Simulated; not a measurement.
Input of a run:

File input.yaml:

```yaml
crystal:
  lattice:
    - [4.0365, 0.0, 0.0]
    - [-2.01825, 3.4957115424, 0.0]
    - [0.0, 0.0, 5.1262]
  atoms:
    - { symbol: Te, position: [0.6666666667, 0.3333333333, 0.75] }
    - { symbol: Te, position: [0.3333333333, 0.6666666667, 0.25] }
    - { symbol: Pd, position: [0.0, 0.0, 0.0] }
hamiltonian:
  xc: pbe
  pseudopotentials: { kind: paw }
kpoints:
  mp_grid: { grid: [8, 8, 5] }
scf:
  occupations: { method: gaussian, width: 0.022 }
output:
  forces: true
  stress: true
  eigenvalues: true
```

Potentials or basis: built-in PAW.

Command:

```sh
$ dft run input.yaml --threads 2 --pin off --max-ram 5632MiB --backend cpu --events-out ev --progress --plain --runs-dir out
```

(1) Predict the largest force.

(2) Predict the pressure.

## Answers

(1) 0.942 eV/Å.

(2) 6.9 GPa.

Caveat: the cell's inner coordinates are idealised or old, which leaves forces on the atoms.

Run time: the PBE single point behind this (3 atoms in its input) took 4.6 s on 2 threads of Intel Xeon at 2.5 GHz (Skylake/Cascade Lake), with a peak memory of 0.41 GiB. The host was shared with other jobs. The program was a development build.
